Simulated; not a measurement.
## Settings compared: SrSeO₃

Input:

```yaml
crystal:
  lattice:
    - [6.635424, 0.0, 0.0]
    - [0.0, 5.52925, 0.0]
    - [-1.346879, 0.0, 4.292898]
  atoms:
    - { symbol: Sr, position: [0.7016, 0.25, 0.3473] }
    - { symbol: Sr, position: [0.2984, 0.75, 0.6527] }
    - { symbol: Se, position: [0.1566, 0.25, 0.0639] }
    - { symbol: Se, position: [0.8434, 0.75, 0.9361] }
    - { symbol: O, position: [0.1081, 0.25, 0.6735] }
    - { symbol: O, position: [0.8919, 0.75, 0.3265] }
    - { symbol: O, position: [0.3287, 0.4855, 0.1743] }
    - { symbol: O, position: [0.6713, 0.9855, 0.8257] }
    - { symbol: O, position: [0.6713, 0.5145, 0.8257] }
    - { symbol: O, position: [0.3287, 0.0145, 0.1743] }
  symmetry: { tolerance: 0.0003 }
kpoints:
  mp_grid: { grid: [3, 3, 4], shift: [0, 0, 0] }
magnetization:
  spin_polarized: false
scf:
  occupations: { method: fermi_dirac }
hamiltonian:
  pseudopotentials: { kind: paw }
  xc: r2scan
total_charge: 1
basis:
  ecutwfc: 500
output:
  forces: true
  stress: true
  eigenvalues: true
  write_density: true
  write_potential: true
  elf: true
  volumetric_format: npy
```

The command:

```bash
dft run input.yaml --threads 1 --pin off --max-ram 2560MiB --backend cpu --events-out ev --progress --plain --runs-dir out
```

Origin of the cell: a database entry, scaled a little.

The smearing width isn't typed, so it takes its default of 0.1 eV.

Output of this run (shortened):

```
Pseudopotentials: kind: paw
Pseudopotential: Sr, paw, valence charge 10, recommended cutoff 500 eV (meta_gga), Sr.paw
Pseudopotential: Se, paw, valence charge 16, recommended cutoff 500 eV (meta_gga), Se.paw
Pseudopotential: O, paw, valence charge 6, recommended cutoff 500 eV (meta_gga), O.paw
Functional definition: r2SCAN
  exchange = r2scan_x(k0 = k0, k1 = k1, a1 = a1)
  correlation = r2scan_c
Crystal: 10 atoms, lattice volume = 157.502 Å³
Basis set: ecut = 500 eV, 3979 PW (Γ), exchange–correlation on 200×180×144 points (64 copies of the dense FFT grid, shifted against one another)
Bands: 54, of which v1, the nominal top of the filled ones, is band 44 counted from 1 (43 counted from 0)
Symmetry: 4 space group operations
[… 11 lines left out …]
Initial density: superposition of atomic densities (neutral atoms scaled as one to the charged cell's electrons: chi_scale 0, normalization atom), corrected by the library's trained network
Functional: x = r2scan, c = r2scan; τ floored in thin density (d = 2e-4 eV/Å³)
SCF iter   1: F=—  HF=-21488.933919 eV  Δρ=2.52e-2  dr2=8.27e-1  dr2_τ=4.73e-1  defer=1
SCF iter   2: F=—  HF=-21488.823680 eV  Δρ=1.03e-2  dr2=2.28e-1  dr2_τ=1.21e-2  defer=58
SCF iter   3: F=—  HF=-21488.751979 eV  Δρ=2.89e-3  dr2=1.54e-2  dr2_τ=2.13e-3  defer=58
SCF iter   4: F=—  HF=-21488.747904 eV  Δρ=1.04e-3  dr2=1.75e-3  dr2_τ=8.67e-5  defer=58
SCF iter   5: F=—  HF=-21488.748202 eV  Δρ=4.37e-4  dr2=3.14e-4  dr2_τ=1.68e-5  defer=58
SCF iter   6: F=—  HF=-21488.748223 eV  Δρ=2.01e-4  dr2=9.30e-5  dr2_τ=1.77e-6  defer=58
SCF iter   7: F=—  HF=-21488.748326 eV  Δρ=7.30e-5  dr2=1.21e-5  dr2_τ=3.38e-7  defer=58
SCF iter   8: F=—  HF=-21488.748323 eV  Δρ=2.22e-5  dr2=9.64e-7  dr2_τ=5.34e-8  defer=58
SCF iter   9: F=—  HF=-21488.748323 eV  Δρ=9.65e-6  dr2=1.63e-7  dr2_τ=7.51e-9  defer=58
SCF iter  10: F=-21488.748323 eV  HF=-21488.748323 eV  Δρ=4.75e-6  dr2=3.83e-8  dr2_τ=1.56e-9
SCF 1 converged in 10 iterations: F = -21488.748323 eV  dr2 = 3.83e-8
SCF converged after 10 iterations
Free energy (F): -21488.748323 eV
Harris-Foulkes:  -21488.748323 eV  (|F-HF|=3.01e-8)
Internal energy: -21488.588715 eV  (E = F + TS)
E sigma→0 (E₀):  -21488.668519 eV
Entropy (-TS):   -0.159609 eV (-15.961 meV/atom)
Fermi energy:    5.558590 eV
--- Per-component energies (eV) ---
  E_band       = -1162.799187
  E_kinetic    = 1764.058111
  E_local      = -9224.172383  (includes V_loc(G=0)·N_el)
  E_nonlocal   = -487.790214
  E_hartree    = 3905.127580
  E_xc         = -951.622578
  E_vxc        = -1187.931081  (∫ρ·V_xc dr)
  E_paw        = -10250.945827  (= ΣΔE_a)
  E_vpaw       = 90.514320  (= ΣTr[D̂ρ^β])
  E_aug_tail   = 0.005543  (compensation charges beyond the density's cutoff)
  E_vtau       = 72.262586  (kinetic-family band-sum trace: ∫τ·v_τ [+ j·A + Jᵃ·Aᵃ] dr)
  E_ewald      = -6239.235688
  E_core_change = -4.013259  (= ΣΔE_core)
  E_smearing   = -0.159609  (= −TS)
  E_deformation_potential = 14.826502  (in the stress; not in F)
  Σ components = -21488.748323   (vs F -21488.748323, Δ=0.00e0)
--- Forces (eV/Å), atoms counted from 1 ---
[… 5 lines left out …]
  atom   6  O      0.561337     0.000000     0.230512
  atom   7  O     -0.636562     0.015962    -0.014231
  atom   8  O      0.636562     0.015962     0.014231
  atom   9  O      0.636562    -0.015962     0.014231
  atom  10  O     -0.636562    -0.015962    -0.014231
  max |Σ_I F_I| component: 2.22e-16 eV/Å
--- Stress (GPa, compression-positive) ---
       -0.443424       0.000000       0.648904
        0.000000       2.746641       0.000000
        0.648903       0.000000       1.590623
  P = ⅓ Tr σ = 1.2979 GPa (12.979 kbar)
```

The same input was run again with these changes:

1. `hamiltonian.pseudopotentials` { kind: paw } → { kind: paw, source: jth }
2. `scf.convergence.dr2_threshold` default → 1.0e-08; `scf.mixing.algorithm` default → broyden; `scf.mixing.beta` default → 0.9; `scf.mixing.ndim` default → 4; `scf.mixing.preconditioner` default → kerker
3. `scf.convergence.dr2_threshold` default → 1.0e-11
4. `magnetization` { spin_polarized: false } → { spin_polarized: true, spin_orbit: true }; `hamiltonian.pseudopotentials` { kind: paw } → { kind: nc }; `scf.max_iter` default → 100; typed moments: none

```tsv
run	end	SCF iterations	P (GPa)	max force component (eV/Å)	moment (μB)	ΔE(σ→0) (meV/atom)
base	converged	10	–	1.948	–	0
1	converged	12	–	1.397	–	–
2	converged	13	–	1.948	–	0.00
3	converged	13	–	1.948	–	0.00
4	input refused	0	–	–	–	–
```

Energies are compared only where functional, datasets, charge and starting cell are the same.

Caveats of the base run: charged cell with a uniform background, whose pressure depends on convention; no moments, though an odd count or open d shells may carry them; the k mesh is coarse if the cell is a metal.

Run 1: the cutoff lies below the datasets' advice.

Time of the base run: 13 s of wall time on 1 CPU thread(s) of a shared host, from the program's own first density.
